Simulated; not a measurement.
# TlI: equation of state with LDA

Crystal: TlI.

```
CELL_PARAMETERS angstrom
4.19800 0.00000 0.00000
0.00000 4.19800 0.00000
0.00000 0.00000 4.19800
ATOMIC_POSITIONS crystal
Tl 0.00000 0.00000 0.00000
I 0.50000 0.50000 0.50000
```

* Program: an electronic-structure code
* Task: equation of state
* Functional: LDA
* Potentials or basis: all-electron LAPW, scalar-relativistic
* Basis error allowed: 0.001 eV/atom
* k mesh: 6 × 6 × 6
* Occupations: fermi-dirac, width 0.05 eV
* Spin: no spin polarisation

```
Equilibrium volume : 33.56 Å³/atom (rough: see the caveat)
Bulk modulus       : 28 GPa (rough)
```

Energy against volume, from the lowest point:
| volume (Å³/atom) | energy (meV/atom) |
| --- | --- |
| 34.772 | 0.00 |
| 35.511 | 5.29 |
| 36.251 | 12.58 |
| 36.991 | 21.61 |
| 37.731 | 32.18 |
| 38.471 | 44.06 |
| 39.211 | 57.09 |

All runs of the series together: 28 s on 1 thread of Intel(R) Xeon(R) Platinum 8488C (Sapphire Rapids), with other jobs on the host.

Caveat: the minimum lies near or beyond the end of the volumes run. The run has no spin-orbit coupling, so splittings on I, Tl are missing.
